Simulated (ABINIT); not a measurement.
Crystal: TiBr2.

```
CELL_PARAMETERS angstrom
3.62900 0.00000 0.00000
-1.81450 3.14281 0.00000
0.00000 0.00000 6.49200
ATOMIC_POSITIONS crystal
Br 0.66667 0.33333 0.75000
Br 0.33333 0.66667 0.25000
Ti 0.00000 0.00000 0.00000
```

| Item | Value |
| --- | --- |
| Program | ABINIT 10.8.3 (patched build) |
| Task | relaxation of cell and atoms |
| Functional | LDA |
| Potentials or basis | PseudoDojo NC SR LDA v0.4.1 standard |
| Cutoff | 1143 eV |
| k mesh | 6 × 6 × 3 |
| Occupations | fermi-dirac, width 0.05 eV |
| Spin | no spin polarisation |

At the start: pressure -6.3 GPa; volume 24.68 Å³/atom.

Where does the relaxation end?

Over 15 steps the energy falls by 77.9 meV/atom and the volume is 21.44 Å³/atom (-13.1 %); space group P-3m1 (No. 164, to 0.05 Å).

Step by step:
```tsv
step	energy change (eV)	largest force (eV/Å)	pressure (GPa)	volume (Å³)
1	0.0000	0.5007	-6.33	74.04
2	-0.0591	0.3445	-5.35	72.62
3	-0.1746	0.5656	1.21	65.92
4	-0.1847	0.3701	-0.11	66.83
5	-0.1957	0.2486	-0.68	66.99
6	-0.2244	0.0441	-1.37	66.26
7	-0.2319	0.0729	-0.78	65.22
8	-0.2335	0.0065	-0.13	64.66
9	-0.2335	0.0105	-0.02	64.60
10	-0.2335	0.0117	-0.01	64.59
11	-0.2336	0.0185	0.06	64.46
12	-0.2336	0.0170	0.09	64.35
13	-0.2337	0.0077	0.05	64.29
14	-0.2337	0.0015	0.01	64.30
15	-0.2337	0.0000	0.00	64.31
```

Final structure:
```
Br Ti
1.0
     3.38115    0.00000    0.00000
    -1.69058    2.92816    0.00000
     0.00000    0.00000    6.49592
Br Ti
2 1
Cartesian
  1.6906 0.9761 4.8319
  0.0000 1.9521 1.6640
  0.0000 0.0000 0.0000
```

Caveat: the volume moved by -13 % from the deposited cell, more than functionals usually miss.

Run time: the LDA cell relaxation behind this (3 atoms in its input) needed 20 min of wall time on one thread of Arm Neoverse V2. The command was `abinit run.abi > log 2>&1`. The host was shared with other jobs, which can slow a run.
